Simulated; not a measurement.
Method: DFT PBE, scalar-relativistic, plane waves, PAW. All cells share a 420 eV cutoff and Γ-centred k meshes spaced at most about 0.3 Å⁻¹ (about 0.25 or finer for metals, 2π included). No spin polarisation.

Temperature and zero-point effects are left out.

Two forms of CsBi were relaxed alike.

A.

```
CELL_PARAMETERS angstrom
3.87482 0.00000 0.00000
-1.93741 3.35569 0.00000
0.00000 0.00000 6.54002
ATOMIC_POSITIONS crystal
Cs 0.00000 0.00000 0.50000
Bi 0.66667 0.33333 0.00000
```

B.

```
CELL_PARAMETERS angstrom
15.91089 0.00000 0.00000
0.00000 7.82882 0.00000
-5.70899 0.00000 13.64878
ATOMIC_POSITIONS crystal
Cs 0.14057 0.40650 0.66722
Cs 0.85943 0.90650 0.83278
Cs 0.85943 0.59350 0.33278
Cs 0.14057 0.09350 0.16722
Cs 0.38113 0.17658 0.53496
Cs 0.61887 0.67658 0.96504
Cs 0.61887 0.82342 0.46504
Cs 0.38113 0.32342 0.03496
Cs 0.64534 0.41185 0.67386
Cs 0.35466 0.91185 0.82614
Cs 0.35466 0.58815 0.32614
Cs 0.64534 0.08815 0.17386
Cs 0.87411 0.16750 0.53756
Cs 0.12589 0.66750 0.96244
Cs 0.12589 0.83250 0.46244
Cs 0.87411 0.33250 0.03755
Bi 0.08377 0.90732 0.71406
Bi 0.91623 0.40732 0.78594
Bi 0.91623 0.09268 0.28594
Bi 0.08377 0.59268 0.21406
Bi 0.08197 0.16995 0.86860
Bi 0.91803 0.66995 0.63140
Bi 0.91803 0.83005 0.13140
Bi 0.08197 0.33005 0.36860
Bi 0.41242 0.41799 0.77960
Bi 0.58758 0.91799 0.72040
Bi 0.58758 0.58201 0.22040
Bi 0.41242 0.08201 0.27960
Bi 0.57742 0.18160 0.87098
Bi 0.42257 0.68160 0.62902
Bi 0.42257 0.81840 0.12902
Bi 0.57742 0.31840 0.37098
```

Question: Which is lower in energy, and by how much?

Answer: B is lower, by 0.33 eV/atom. A has space group P-6m2 (No. 187), 42.5 Å³/atom and no gap on its mesh; B has space group P2_1/c (No. 14), 53.1 Å³/atom and a gap of 0.32 eV. Counting all near atoms (those within 1.25 times the shortest distance at each site; a slash parts the counts of unlike sites), A has Cs 12, Bi 12 and B has Cs 9/10/11, Bi 2. The lower one is the more open, so pressure narrows the difference. In A, around Cs lie 6 Cs at 3.87 Å and 6 Bi at 3.96 Å; Bi is surrounded by 6 Bi at 3.87 Å and 6 Cs at 3.96 Å. In B, around Cs on its first site lie 6 Bi at 3.91–4.19 Å, 2 Cs at 4.34–4.45 Å, 1 Bi at 4.55 Å, 7 Cs at 4.91–5.44 Å and 1 Bi at 5.20 Å; Cs on its second site is surrounded by 5 Bi at 3.93–4.16 Å, 2 Cs at 4.32–4.37 Å, 3 Bi at 4.60–4.77 Å, 1 Cs at 4.64 Å and 5 Cs at 4.94–5.47 Å; around Bi on its first site lie 2 Bi at 3.07–3.08 Å and 6 Cs at 3.92–4.14 Å; 5 more sites not described. Origin: A, invented; B, reached from a Materials Project cell.

Spin–orbit coupling, which can matter for Bi, is left out. Kohn–Sham gaps at this level usually fall short of measured ones. The missing spin–orbit coupling can work the other way here. Cells relaxed within their symmetry can be saddle points.
